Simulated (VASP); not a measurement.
# Sc (P-1) in VASP: further runs, part 7 of 7

VASP 6.6.1. Earlier steps stand in the parts before.

**102. Equation of state, PBEsol, 23.62 Å³/atom**

Contents of INCAR:

```
PREC = Accurate
ENCUT = 500
EDIFF = 1E-6
ISMEAR = 1
SIGMA = 0.2
LREAL = F
LASPH = T
NELM = 100
ALGO = Normal
ISIF = 2
LWAVE = F
LCHARG = F
GGA = PS
ADDGRID = F
```

Contents of KPOINTS:

```
Automatic mesh
0
Gamma
  10 10 10
```

Contents of POSCAR:

```
Sc
1.0
    3.1696164235      0.0000000000      0.0000000000
    1.4869339934      2.8154099469      0.0000000000
    1.5333461536      0.9170881146      2.6471674603
Sc
1
Direct
    0.0000000000      0.0000000000      0.0000000000
```

Potentials or basis: VASP PAW PBE potentials, release 64 (Sc_sv).

The run is started by

```bash
cat potpaw_PBE.64/Sc_sv/POTCAR > POTCAR
mpirun -np 1 vasp_std > vasp.out
```

It took 30 s on 1 thread of Intel Xeon 6975P-C (Granite Rapids), shared host; peak memory 0.22 GiB.

These settings aren't checked as converged: the numbers below hold their error.

Results:

```yaml
Free_energy: -6.5525 eV
Pressure: -0.1 GPa
Band_gap_on_the_k_mesh: none (metal or under the smearing width)
```

Caveat: the PAW data sets were made with another functional, which shifts forces and pressure a little.

**103. Equation of state, PBEsol, 25.08 Å³/atom**

INCAR is that of step 102.

KPOINTS is that of step 102.

Contents of POSCAR:

```
Sc
1.0
    3.2336663350      0.0000000000      0.0000000000
    1.5169811594      2.8723022436      0.0000000000
    1.5643311917      0.9356201402      2.7006600029
Sc
1
Direct
    0.0000000000      0.0000000000      0.0000000000
```

The run is started by

```bash
cat potpaw_PBE.64/Sc_sv/POTCAR > POTCAR
mpirun -np 1 vasp_std > vasp.out
```

Run time: 27 s. Hardware: 1 thread of Intel Xeon 6975P-C (Granite Rapids), shared host; peak memory 0.23 GiB.

These settings aren't checked as converged: the numbers below hold their error.

What came out:

| Quantity | Value |
| --- | --- |
| Free energy | -6.5390 eV |
| Pressure | -3.0 GPa |
| Band gap on the k mesh | none (metal or under the smearing width) |

Caveat: the PAW data sets were made with another functional, which shifts forces and pressure a little.

**104. Equation of state, PBEsol, 23.62 Å³/atom**

Edit INCAR of step 103 so:

```diff
@@ -1,2 +1,2 @@
-PREC = Accurate
+PREC = Low
 ENCUT = 500
```

KPOINTS is that of step 103.

Contents of POSCAR:

```
Sc
1.0
    3.1696164235      0.0000000000      0.0000000000
    1.4869339934      2.8154099469      0.0000000000
    1.5333461536      0.9170881146      2.6471674603
Sc
1
Direct
    0.0000000000      0.0000000000      0.0000000000
```

The run is started by

```bash
cat potpaw_PBE.64/Sc_sv/POTCAR > POTCAR
mpirun -np 1 vasp_std > vasp.out
```

It took 22 s on 1 thread of Intel Xeon 6975P-C (Granite Rapids), shared host; peak memory 0.19 GiB.

The run converged, but some of its settings lie outside the range that counts as converged, so its numbers aren't taken as properties of the crystal.

What came out:

- Free energy: -6.5530 eV
- Pressure: 0.0 GPa
- Band gap on the k mesh: none (metal or under the smearing width)

Caveat: the PAW data sets were made with another functional, which shifts forces and pressure a little.

**105. Equation of state, PBEsol, 25.08 Å³/atom**

INCAR is that of step 104.

KPOINTS is that of step 104.

Contents of POSCAR:

```
Sc
1.0
    3.2336663350      0.0000000000      0.0000000000
    1.5169811594      2.8723022436      0.0000000000
    1.5643311917      0.9356201402      2.7006600029
Sc
1
Direct
    0.0000000000      0.0000000000      0.0000000000
```

Potentials or basis: VASP PAW PBE potentials, release 64 (Sc_sv).

The run is started by

```bash
cat potpaw_PBE.64/Sc_sv/POTCAR > POTCAR
mpirun -np 1 vasp_std > vasp.out
```

Run time: 26 s. Hardware: 1 thread of Intel Xeon 6975P-C (Granite Rapids), shared host; peak memory 0.2 GiB.

These settings aren't checked as converged: the numbers below hold their error.

Results:

| Property | Result |
| --- | --- |
| Free energy | -6.5396 eV |
| Pressure | -3.0 GPa |
| Band gap on the k mesh | none (metal or under the smearing width) |

Caveat: the PAW data sets were made with another functional, which shifts forces and pressure a little.

**106. Equation of state, PBEsol, 23.62 Å³/atom**

Edit INCAR of step 105 so:

```diff
@@ -1,2 +1,2 @@
-PREC = Low
+PREC = Normal
 ENCUT = 500
```

KPOINTS is that of step 105.

Contents of POSCAR:

```
Sc
1.0
    3.1696164235      0.0000000000      0.0000000000
    1.4869339934      2.8154099469      0.0000000000
    1.5333461536      0.9170881146      2.6471674603
Sc
1
Direct
    0.0000000000      0.0000000000      0.0000000000
```

The run is started by

```bash
cat potpaw_PBE.64/Sc_sv/POTCAR > POTCAR
mpirun -np 1 vasp_std > vasp.out
```

Wall time 22 s (1 thread of Intel Xeon 6975P-C (Granite Rapids), shared host); peak memory 0.21 GiB.

These settings aren't checked as converged: the numbers below hold their error.

Results:

```
Free energy            : -6.5525 eV
Pressure               : -0.1 GPa
Band gap on the k mesh : none (metal or under the smearing width)
```

Caveat: the PAW data sets were made with another functional, which shifts forces and pressure a little.

**107. Equation of state, PBEsol, 25.08 Å³/atom**

INCAR is that of step 106.

KPOINTS is that of step 106.

Contents of POSCAR:

```
Sc
1.0
    3.2336663350      0.0000000000      0.0000000000
    1.5169811594      2.8723022436      0.0000000000
    1.5643311917      0.9356201402      2.7006600029
Sc
1
Direct
    0.0000000000      0.0000000000      0.0000000000
```

The run is started by

```bash
cat potpaw_PBE.64/Sc_sv/POTCAR > POTCAR
mpirun -np 1 vasp_std > vasp.out
```

Run time: 23 s. Hardware: 1 thread of Intel Xeon 6975P-C (Granite Rapids), shared host; peak memory 0.21 GiB.

These settings aren't checked as converged: the numbers below hold their error.

What came out:

```yaml
Free_energy: -6.5390 eV
Pressure: -3.0 GPa
Band_gap_on_the_k_mesh: none (metal or under the smearing width)
```

Caveat: the PAW data sets were made with another functional, which shifts forces and pressure a little.

**108. Equation of state, PBEsol, 23.62 Å³/atom**

Edit INCAR of step 107 so:

```diff
@@ -1,2 +1,2 @@
-PREC = Normal
+PREC = Accurate
 ENCUT = 500
@@ -5,3 +5,3 @@
 SIGMA = 0.2
-LREAL = F
+LREAL = Auto
 LASPH = T
```

KPOINTS is that of step 107.

Contents of POSCAR:

```
Sc
1.0
    3.1696164235      0.0000000000      0.0000000000
    1.4869339934      2.8154099469      0.0000000000
    1.5333461536      0.9170881146      2.6471674603
Sc
1
Direct
    0.0000000000      0.0000000000      0.0000000000
```

Potentials or basis: VASP PAW PBE potentials, release 64 (Sc_sv).

The run is started by

```bash
cat potpaw_PBE.64/Sc_sv/POTCAR > POTCAR
mpirun -np 1 vasp_std > vasp.out
```

Run time: 54 s. Hardware: 1 thread of Intel Xeon 6975P-C (Granite Rapids), shared host; peak memory 0.18 GiB.

These settings aren't checked as converged: the numbers below hold their error.

Results:

* Free energy: -6.5527 eV
* Pressure: -0.1 GPa
* Band gap on the k mesh: none (metal or under the smearing width)

Caveat: the PAW data sets were made with another functional, which shifts forces and pressure a little.

**109. Equation of state, PBEsol, 25.08 Å³/atom**

INCAR is that of step 108.

KPOINTS is that of step 108.

Contents of POSCAR:

```
Sc
1.0
    3.2336663350      0.0000000000      0.0000000000
    1.5169811594      2.8723022436      0.0000000000
    1.5643311917      0.9356201402      2.7006600029
Sc
1
Direct
    0.0000000000      0.0000000000      0.0000000000
```

The run is started by

```bash
cat potpaw_PBE.64/Sc_sv/POTCAR > POTCAR
mpirun -np 1 vasp_std > vasp.out
```

It took 52 s on 1 thread of Intel Xeon 6975P-C (Granite Rapids), shared host; peak memory 0.19 GiB.

These settings aren't checked as converged: the numbers below hold their error.

Results:

* Free energy: -6.5392 eV
* Pressure: -3.0 GPa
* Band gap on the k mesh: none (metal or under the smearing width)

Caveat: the PAW data sets were made with another functional, which shifts forces and pressure a little.

**110. Equation of state, PBEsol, 23.62 Å³/atom**

Edit INCAR of step 109 so:

```diff
@@ -2,6 +2,6 @@
 ENCUT = 500
-EDIFF = 1E-6
+EDIFF = 1E-4
 ISMEAR = 1
 SIGMA = 0.2
-LREAL = Auto
+LREAL = F
 LASPH = T
```

KPOINTS is that of step 109.

Contents of POSCAR:

```
Sc
1.0
    3.1696164235      0.0000000000      0.0000000000
    1.4869339934      2.8154099469      0.0000000000
    1.5333461536      0.9170881146      2.6471674603
Sc
1
Direct
    0.0000000000      0.0000000000      0.0000000000
```

The run is started by

```bash
cat potpaw_PBE.64/Sc_sv/POTCAR > POTCAR
mpirun -np 1 vasp_std > vasp.out
```

Wall time 22 s (1 thread of Intel Xeon 6975P-C (Granite Rapids), shared host); peak memory 0.22 GiB.

The run converged, but some of its settings lie outside the range that counts as converged, so its numbers aren't taken as properties of the crystal.

Results:

| Quantity | Value |
| --- | --- |
| Free energy | -6.5525 eV |
| Pressure | -0.1 GPa |
| Band gap on the k mesh | none (metal or under the smearing width) |

Caveat: the PAW data sets were made with another functional, which shifts forces and pressure a little.

**111. Equation of state, PBEsol, 25.08 Å³/atom**

INCAR is that of step 110.

KPOINTS is that of step 110.

Contents of POSCAR:

```
Sc
1.0
    3.2336663350      0.0000000000      0.0000000000
    1.5169811594      2.8723022436      0.0000000000
    1.5643311917      0.9356201402      2.7006600029
Sc
1
Direct
    0.0000000000      0.0000000000      0.0000000000
```

Potentials or basis: VASP PAW PBE potentials, release 64 (Sc_sv).

The run is started by

```bash
cat potpaw_PBE.64/Sc_sv/POTCAR > POTCAR
mpirun -np 1 vasp_std > vasp.out
```

Run time: 25 s. Hardware: 1 thread of Intel Xeon 6975P-C (Granite Rapids), shared host; peak memory 0.23 GiB.

These settings aren't checked as converged: the numbers below hold their error.

Results:

| Item | Value |
| --- | --- |
| Free energy | -6.5390 eV |
| Pressure | -3.0 GPa |
| Band gap on the k mesh | none (metal or under the smearing width) |

Caveat: the PAW data sets were made with another functional, which shifts forces and pressure a little.

**112. Equation of state, PBEsol, 23.62 Å³/atom**

Edit INCAR of step 111 so:

```diff
@@ -1,4 +1,4 @@
 PREC = Accurate
-ENCUT = 500
-EDIFF = 1E-4
+ENCUT = 400
+EDIFF = 1E-6
 ISMEAR = 1
```

Contents of KPOINTS:

```
Automatic mesh
0
Gamma
  12 12 12
```

Contents of POSCAR:

```
Sc
1.0
    3.1696164235      0.0000000000      0.0000000000
    1.4869339934      2.8154099469      0.0000000000
    1.5333461536      0.9170881146      2.6471674603
Sc
1
Direct
    0.0000000000      0.0000000000      0.0000000000
```

The run is started by

```bash
cat potpaw_PBE.64/Sc_sv/POTCAR > POTCAR
mpirun -np 1 vasp_std > vasp.out
```

It took 40 s on 1 thread of Intel Xeon 6975P-C (Granite Rapids), shared host; peak memory 0.25 GiB.

These settings aren't checked as converged: the numbers below hold their error.

Results:

| Quantity | Value |
| --- | --- |
| Free energy | -6.5540 eV |
| Pressure | -0.1 GPa |
| Band gap on the k mesh | none (metal or under the smearing width) |

Caveat: the PAW data sets were made with another functional, which shifts forces and pressure a little.

**113. Equation of state, PBEsol, 25.08 Å³/atom**

INCAR is that of step 112.

KPOINTS is that of step 112.

Contents of POSCAR:

```
Sc
1.0
    3.2336663350      0.0000000000      0.0000000000
    1.5169811594      2.8723022436      0.0000000000
    1.5643311917      0.9356201402      2.7006600029
Sc
1
Direct
    0.0000000000      0.0000000000      0.0000000000
```

The run is started by

```bash
cat potpaw_PBE.64/Sc_sv/POTCAR > POTCAR
mpirun -np 1 vasp_std > vasp.out
```

Run time: 39 s. Hardware: 1 thread of Intel Xeon 6975P-C (Granite Rapids), shared host; peak memory 0.26 GiB.

These settings aren't checked as converged: the numbers below hold their error.

Results:

* Free energy: -6.5402 eV
* Pressure: -3.1 GPa
* Band gap on the k mesh: none (metal or under the smearing width)

Caveat: the PAW data sets were made with another functional, which shifts forces and pressure a little.

**114. Equation of state, PBEsol, 23.62 Å³/atom**

Edit INCAR of step 113 so:

```diff
@@ -1,3 +1,3 @@
 PREC = Accurate
-ENCUT = 400
+ENCUT = 600
 EDIFF = 1E-6
```

Contents of KPOINTS:

```
Automatic mesh
0
Gamma
  10 10 10
```

Contents of POSCAR:

```
Sc
1.0
    3.1696164235      0.0000000000      0.0000000000
    1.4869339934      2.8154099469      0.0000000000
    1.5333461536      0.9170881146      2.6471674603
Sc
1
Direct
    0.0000000000      0.0000000000      0.0000000000
```

Potentials or basis: VASP PAW PBE potentials, release 64 (Sc_sv).

The run is started by

```bash
cat potpaw_PBE.64/Sc_sv/POTCAR > POTCAR
mpirun -np 1 vasp_std > vasp.out
```

Run time: 57 s. Hardware: 1 thread of Intel Xeon 6975P-C (Granite Rapids), shared host; peak memory 0.27 GiB.

These settings aren't checked as converged: the numbers below hold their error.

What came out:

```yaml
Free_energy: -6.5532 eV
Pressure: 0.0 GPa
Band_gap_on_the_k_mesh: none (metal or under the smearing width)
```

Caveat: the PAW data sets were made with another functional, which shifts forces and pressure a little.

**115. Equation of state, PBEsol, 25.08 Å³/atom**

INCAR is that of step 114.

KPOINTS is that of step 114.

Contents of POSCAR:

```
Sc
1.0
    3.2336663350      0.0000000000      0.0000000000
    1.5169811594      2.8723022436      0.0000000000
    1.5643311917      0.9356201402      2.7006600029
Sc
1
Direct
    0.0000000000      0.0000000000      0.0000000000
```

The run is started by

```bash
cat potpaw_PBE.64/Sc_sv/POTCAR > POTCAR
mpirun -np 1 vasp_std > vasp.out
```

Wall time 56 s (1 thread of Intel Xeon 6975P-C (Granite Rapids), shared host); peak memory 0.28 GiB.

The run converged, but some of its settings lie outside the range that counts as converged, so its numbers aren't taken as properties of the crystal.

What came out:

| Quantity | Value |
| --- | --- |
| Free energy | -6.5396 eV |
| Pressure | -2.9 GPa |
| Band gap on the k mesh | none (metal or under the smearing width) |

Caveat: the PAW data sets were made with another functional, which shifts forces and pressure a little.

**116. Equation of state, PBEsol, 23.62 Å³/atom**

Edit INCAR of step 115 so:

```diff
@@ -1,3 +1,3 @@
 PREC = Accurate
-ENCUT = 600
+ENCUT = 500
 EDIFF = 1E-6
```

Contents of KPOINTS:

```
Automatic mesh
0
Gamma
  12 12 12
```

Contents of POSCAR:

```
Sc
1.0
    3.1696164235      0.0000000000      0.0000000000
    1.4869339934      2.8154099469      0.0000000000
    1.5333461536      0.9170881146      2.6471674603
Sc
1
Direct
    0.0000000000      0.0000000000      0.0000000000
```

The run is started by

```bash
cat potpaw_PBE.64/Sc_sv/POTCAR > POTCAR
mpirun -np 1 vasp_std > vasp.out
```

Run time: 44 s. Hardware: 1 thread of Intel Xeon 6975P-C (Granite Rapids), shared host; peak memory 0.29 GiB.

The run converged, but some of its settings lie outside the range that counts as converged, so its numbers aren't taken as properties of the crystal.

Results:

```
Free energy            : -6.5542 eV
Pressure               : -0.1 GPa
Band gap on the k mesh : none (metal or under the smearing width)
```

Caveat: the PAW data sets were made with another functional, which shifts forces and pressure a little.

**117. Equation of state, PBEsol, 25.08 Å³/atom**

INCAR is that of step 116.

KPOINTS is that of step 116.

Contents of POSCAR:

```
Sc
1.0
    3.2336663350      0.0000000000      0.0000000000
    1.5169811594      2.8723022436      0.0000000000
    1.5643311917      0.9356201402      2.7006600029
Sc
1
Direct
    0.0000000000      0.0000000000      0.0000000000
```

Potentials or basis: VASP PAW PBE potentials, release 64 (Sc_sv).

The run is started by

```bash
cat potpaw_PBE.64/Sc_sv/POTCAR > POTCAR
mpirun -np 1 vasp_std > vasp.out
```

Run time: 45 s. Hardware: 1 thread of Intel Xeon 6975P-C (Granite Rapids), shared host; peak memory 0.3 GiB.

The run converged, but some of its settings lie outside the range that counts as converged, so its numbers aren't taken as properties of the crystal.

What came out:

* Free energy: -6.5405 eV
* Pressure: -3.0 GPa
* Band gap on the k mesh: none (metal or under the smearing width)

Caveat: the PAW data sets were made with another functional, which shifts forces and pressure a little.
